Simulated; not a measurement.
# Compressing YNi₂Si₂: a fit and a missing row

YNi₂Si₂, I4/mmm, a = 3.970 Å, c = 9.549 Å. The structure is a COD entry; whether it is the stable form wasn't checked. The program: PBE, PAW, 420 eV, Γ-centred 12×12×12 mesh on 5 atoms, Gaussian smearing 0.10 eV; no spin polarisation. Shape and atoms are relaxed at each volume; pressure is positive in compression.

```tsv
V (Å³/atom)	P (GPa)
13.244	23.00
13.695	15.78
14.147	?
14.598	4.43
15.050	0.00
15.501	-3.76
15.953	-6.95
16.555	-10.44
```

Question: Take V0 = 15.050 Å³/atom, fit the third-order Birch–Murnaghan form to the other rows, and predict the missing pressure.

Answer: With the Eulerian strain f = ½[(V0/V)^(2/3) − 1] and y = P/[3f(1 + 2f)^(5/2)], the form is the line y = B0 + 1.5 B0 (B0′ − 4) f. Rows (f, y): 0.04448, 139.3; 0.03246, 138.5; 0.01027, 136.7; -0.00975, 135.0; -0.01905, 134.0; -0.03078, 132.5. Means f = 0.004605, y = 136.00; Σ(Δf)² = 0.004416, ΣΔfΔy = 0.3907; the slope is their ratio. y = 135.6 + 88.48 f GPa, so B0 = 135.6 GPa and B0′ = 4 + 2 × (88.48)/(3 × 135.6) = 4.44. At V = 14.147, f = 0.02106, y = 137.46 and P = 9.63 GPa. The run gave 9.64 GPa, so the fit is 0.01 GPa too low, within the rms miss on the fitted rows (0.02 GPa).

Wall time of the runs with 5 atoms in the input, where recorded: PBE fixed-volume relaxation (7 runs), 84 s to 1.9 min each on one thread (processor not recorded); PBE cell relaxation, 3.6 min on one thread of Arm Neoverse V1. Each time covers all that its run computed. Some hosts were shared, so the times are rough. The program was a development build.
